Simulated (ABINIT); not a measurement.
# TiNi (Pm-3m) in ABINIT: a series of runs, part 2 of 2

ABINIT 10.8.3 (patched build). The steps go on from the part before.

## Step 3: Single point, LDA, collinear spin, ferromagnetic start (cell relaxed)

run.abi

```
# Pseudopotentials
pp_dirpath "./"
pseudos "Ni.upf, Ti.upf"

# Structure
acell 5.5494442684 5.5494442684 5.5494442684
rprim
     1.0000000000     0.0000000000     0.0000000000
     0.0000000000     1.0000000000     0.0000000000
     0.0000000000     0.0000000000     1.0000000000
ntypat 2
znucl 28 22
natom 2
typat 1 2
xred
     0.0000000000     0.0000000000     0.0000000000
     0.5000000000     0.5000000000     0.5000000000
chkprim 0
chksymtnons 0
tolsym 1.0e-6

# Plane-wave basis
ecut 49.0

# k points
kptopt 1
ngkpt 7 7 7
nshiftk 1
shiftk 0.0 0.0 0.0

# Exchange and correlation
ixc 7

# Bands and occupations
nband 20
occopt 3
tsmear 0.05 eV

# Spin
nsppol 2
spinat
     0.0000000000     0.0000000000     1.0000000000
     0.0000000000     0.0000000000     1.0000000000

# SCF cycle
nstep 100
tolvrs 1.0e-10

# Output
iomode 3
prtwf 0
prtden 0
prteig 0
prtebands 0
```

Potentials or basis: PseudoDojo NC SR LDA v0.4.1 standard.

Started as:

```
$ mpirun --bind-to none -np 4 abinit run.abi > log 2>&1
```

run.abo:

```text
.Version 10.8.3 of ABINIT
 Symmetries : space group Pm -3 m (#221); Bravais cP (primitive cubic)
================================================================================
 Values of the parameters that define the memory need of the present run
     intxc =       0    ionmov =       0      iscf =       7    lmnmax =       6
     lnmax =       6     mgfft =      36  mpssoang =       3    mqgrid =    3001
     natom =       2  nloc_mem =       1    nspden =       2   nspinor =       1
    nsppol =       2      nsym =      48    n1xccc =    2501    ntypat =       2
    occopt =       3   xclevel =       1
       mpw =        2818          nfft =       46656          nkpt =          20
================================================================================
================================================================================

--------------------------------------------------------------------------------
------------- Echo of variables that govern the present computation ------------
--------------------------------------------------------------------------------
 -outvars: echo values of preprocessed input variables --------
            acell      5.5494442684E+00  5.5494442684E+00  5.5494442684E+00 Bohr
              amu      5.86900000E+01  4.78800000E+01
          chkprim           0
      chksymtnons           0
             ecut      4.90000000E+01 Hartree
              ixc           7
         kptrlatt        7    0    0      0    7    0      0    0    7
          kptrlen      3.88461099E+01
            natom           2
            nband          20
            ngfft          36      36      36
             nkpt          20
[... 187 lines left out ...]
   0.00000    0.00000    0.00000    0.00000
 prteigrs : prtvol=0 or 1, do not print more k-points.

--- !EnergyTerms
iteration_state     : {dtset: 1, }
comment             : Components of total free energy in Hartree
kinetic             :  1.02157872504690E+02
hartree             :  6.28597188719489E+01
xc                  : -2.98334937590685E+01
Ewald energy        : -1.50852182531404E+02
psp_core            :  6.05967209352763E+00
local_psp           : -1.91165973151903E+02
non_local_psp       : -2.62667026256181E+01
internal            : -2.27041088597826E+02
'-kT*entropy'       : -6.73399345924008E-04
total_energy        : -2.27041761997172E+02
total_energy_eV     : -6.17812107967313E+03
band_energy         : -2.13368869014108E+01
...

 Cartesian components of stress tensor (hartree/bohr^3)
  sigma(1 1)=  7.77322801E-07  sigma(3 2)=  0.00000000E+00
  sigma(2 2)=  7.77322801E-07  sigma(3 1)=  0.00000000E+00
  sigma(3 3)=  7.77322801E-07  sigma(2 1)=  0.00000000E+00

-Cartesian components of stress tensor (GPa)         [Pressure= -2.2870E-02 GPa]
- sigma(1 1)=  2.28696264E-02  sigma(3 2)=  0.00000000E+00
- sigma(2 2)=  2.28696264E-02  sigma(3 1)=  0.00000000E+00
- sigma(3 3)=  2.28696264E-02  sigma(2 1)=  0.00000000E+00

== END DATASET(S) ==============================================================
================================================================================

 -outvars: echo values of variables after computation  --------
            acell      5.5494442684E+00  5.5494442684E+00  5.5494442684E+00 Bohr
           etotal     -2.2704176200E+02
            fcart     -0.0000000000E+00 -0.0000000000E+00 -0.0000000000E+00
                      -0.0000000000E+00 -0.0000000000E+00 -0.0000000000E+00
           strten      7.7732280108E-07  7.7732280109E-07  7.7732280106E-07
                       0.0000000000E+00  0.0000000000E+00  0.0000000000E+00
           xangst      0.0000000000E+00  0.0000000000E+00  0.0000000000E+00
                       1.4683197190E+00  1.4683197190E+00  1.4683197190E+00
             xred      0.0000000000E+00  0.0000000000E+00  0.0000000000E+00
                       5.0000000000E-01  5.0000000000E-01  5.0000000000E-01
 Calculation completed.
```

Hardware: 4 MPI ranks of Intel Xeon 6975P-C (Granite Rapids), shared host.

Results:

```yaml
Free_energy: -6178.1211 eV
Pressure: 0.0 GPa
Band_gap_on_the_k_mesh: none (metal or under the smearing width)
Net_moment: 0.00 μB per cell
Valence_electrons_inside_the_program's_atomic_spheres: Ni 16.44; Ti 9.53
```

Levels at points of the mesh, in eV from the Fermi level:
Spin up:
```tsv
k point	band 12	band 13	band 14	band 15	band 16	band 17
(0.00, 0.00, 0.00)	-2.16	-2.16	-2.16	0.45	0.45	2.78
```
Spin down:
| k point | band 12 | band 13 | band 14 | band 15 | band 16 | band 17 |
| --- | --- | --- | --- | --- | --- | --- |
| (0.00, 0.00, 0.00) | -2.16 | -2.16 | -2.16 | 0.45 | 0.45 | 2.78 |

Caveat: small starting moments can end in a higher magnetic state in this program.
